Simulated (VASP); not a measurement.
# BAs: convergence, infrared activities and static dielectric tensor

BAs, F-43m (no. 216), 2 atoms in the cell. PBEsol, infrared activities and static dielectric tensor; PAW potentials As, B (PBE set). VASP 6.6.1.

Wanted: optical frequencies within 3 cm⁻¹; ion-clamped dielectric constant, mean within 1 %; static dielectric constant, mean within 3 %; Born charges within 0.03 e.

Geometry: relaxed with this functional.

POSCAR:
```
BAs
1.0
    0.0000000000      2.3888096082      2.3888096082
    2.3888096082      0.0000000000      2.3888096082
    2.3888096082      2.3888096082      0.0000000000
As B
1 1
Direct
    0.7500000000      0.7500000000      0.7500000000
    0.0000000000      0.0000000000      0.0000000000
```

The series start from k mesh: 10x10x10; Plane-wave cutoff (eV): 420; Precision mode: Accurate; Method: perturbation theory (IBRION 8, LEPSILON). Each series keeps the choices made before it, and each single choice may use up half of a tolerance.

## k mesh

| k mesh | Optical frequencies, largest deviation (cm⁻¹) | Ion-clamped dielectric constant, mean | Static dielectric constant, mean | Born charges, largest deviation (e) | Time (s) |
|---|---|---|---|---|---|
| 4x4x4 | 14.8 | 15.42 | 15.48 | 0.127 | 22 |
| 6x6x6 | 2.3 | 11.43 | 11.51 | 0.032 | 28 |
| 8x8x8 | 0.4 | 10.32 | 10.42 | 0.008 | 36 |
| 10x10x10 | 0.1 | 10 | 10.1 | 0.002 | 47 |
| 12x12x12 | 0.0 | 9.91 | 10.01 | 0.000 | 67 |
| 14x14x14 (reference) | 0.0 | 9.883 | 9.985 | 0.000 | 93 |

Chosen: 12x12x12, the loosest value from which every tighter one stays within half of the tolerance.

## Plane-wave cutoff (eV)

| Plane-wave cutoff (eV) | Optical frequencies, largest deviation (cm⁻¹) | Ion-clamped dielectric constant, mean | Static dielectric constant, mean | Born charges, largest deviation (e) |
|---|---|---|---|---|
| 260 | 1.5 | 9.927 | 10.02 | 0.016 |
| 320 | 0.3 | 9.913 | 10.01 | 0.002 |
| 370 | 0.1 | 9.91 | 10.01 | 0.000 |
| 420 | 0.1 | 9.91 | 10.01 | 0.000 |
| 480 | 0.1 | 9.91 | 10.01 | 0.000 |
| 580 (reference) | 0.0 | 9.909 | 10.01 | 0.000 |

Chosen: 320.

## Precision mode

| Precision mode | Optical frequencies, largest deviation (cm⁻¹) | Ion-clamped dielectric constant, mean | Static dielectric constant, mean | Born charges, largest deviation (e) | Time (s) |
|---|---|---|---|---|---|
| Accurate | 0.0 | 9.913 | 10.01 | 0.000 | 54 |
| Normal | 0.0 | 9.913 | 10.01 | 0.000 | 34 |
| Single | 0.1 | 9.912 | 10.01 | 0.000 | 52 |

Chosen: Normal, the fastest of those that stay within half of the tolerance.

## Method

| Method | Optical frequencies, largest deviation (cm⁻¹) | Ion-clamped dielectric constant, mean | Static dielectric constant, mean | Born charges, largest deviation (e) | Time (s) |
|---|---|---|---|---|---|
| perturbation theory (IBRION 8, LEPSILON) | 0.0 | 9.913 | 10.01 | 0.000 | 34 |
| IBRION 6 with LEPSILON | 0.2 | 9.913 | 10.01 | 0.000 | 23 |
| IBRION 8, LEPSILON, LPEAD | 0.0 | 9.852 | 9.954 | 0.001 | 32 |

Chosen: IBRION 6 with LEPSILON.

## All choices together

| Input | Optical frequencies, largest deviation (cm⁻¹) | Ion-clamped dielectric constant, mean | Static dielectric constant, mean | Born charges, largest deviation (e) | Time (s) |
|---|---|---|---|---|---|
| program defaults, k mesh 6x6x6 (naive) | 6.9 | 11.4 | 11.49 | 0.029 | 6.4 |
| chosen settings | 0.4 | 9.913 | 10.01 | 0.002 | 23 |
| reference settings throughout | 0.0 | 9.883 | 9.984 | 0.000 | 186 |

The tolerance is met.

The naive input against the chosen one: 6 × 6 × 6 k points instead of 12 × 12 × 12; PREC left to the program instead of Normal; ENCUT left to the program instead of 320; EDIFF left to the program instead of 1e-8; ISMEAR left to the program instead of 0; SIGMA left to the program instead of 0.02; LREAL left to the program instead of no; LASPH left to the program instead of yes; IBRION 8 instead of 6.

Values of the reference run: Optical frequencies: 691.7, 691.7, 691.7 cm⁻¹.

## The input

INCAR:
```
PREC = Normal
ENCUT = 320
EDIFF = 1E-8
ISMEAR = 0
SIGMA = 0.02
LREAL = F
LASPH = T
ALGO = Normal
NELM = 120
LWAVE = F
LCHARG = F
GGA = PS
IBRION = 6
NSW = 1
LEPSILON = T
KPAR = 2
NFREE = 2
POTIM = 0.015
ISIF = 2
```

KPOINTS:
```
Automatic mesh
0
Gamma
  12 12 12
  0 0 0
```

Commands:
```
cat potpaw_PBE.64/As/POTCAR potpaw_PBE.64/B/POTCAR > POTCAR
mpirun -np 2 vasp_std > vasp.out
```

Limits: the cell was relaxed beforehand at a higher cutoff and on a dense mesh; whether these settings would do for relaxing it wasn't tried.

The chosen input took VASP 6.6.1 23 s on 2 cores (Intel Xeon 6975P-C (Granite Rapids)), a shared host.

## An input that fails: local fields at Hartree level alone give no Born charges

It runs to its end, but its output holds no ionic response, so neither infrared activities nor a static dielectric tensor.

Changes against the starting input:
```
+ LRPA = True
```
